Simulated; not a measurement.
Crystal: CoPd.

```
Pd Co
1.0
     1.34593    0.77707    4.29392
    -1.34593    0.77707    4.29392
     0.00000   -1.55415    4.29392
Pd Co
1 1
Direct
  0.50000 0.50000 0.50000
  0.00000 0.00000 0.00000
```

The cell comes from a database or a generator and needn't be the stable form of this composition.

Base run:

| Property | Result |
| --- | --- |
| Program | unnamed code |
| Functional | PBEsol |
| Potentials or basis | all-electron LAPW, scalar-relativistic |
| Cutoff | 280 eV |
| Density cutoff | 1120 eV |
| Basis error allowed | 0.001 eV/atom |
| k mesh | 11 × 11 × 11 |
| Occupations | fermi-dirac, width 0.05 eV |
| Spin | collinear spin, ferromagnetic start |
| Starting moments | [0.0, 2.0] μB |

Its results: pressure -10.1 GPa; net moment 2.19 μB per cell; site moments Pd +0.29; Co +1.97 μB.

Q: The run is repeated on the same cell with these changes: functional from PBEsol to r2SCAN. What comes out?

A: Pressure -1.0 GPa; net moment 2.22 μB per cell; site moments Pd +0.18; Co +2.13 μB.

Not every run made on this cell is shown here.

Wall time of the runs with 2 atoms in the input: PBEsol band structure, 57 s; r2SCAN band structure, 12 min. They ran on 2 threads of Arm Neoverse V2. The times give a sense of scale, and aren't a controlled comparison. The hosts were shared, so the times are rough. The program was a development build.
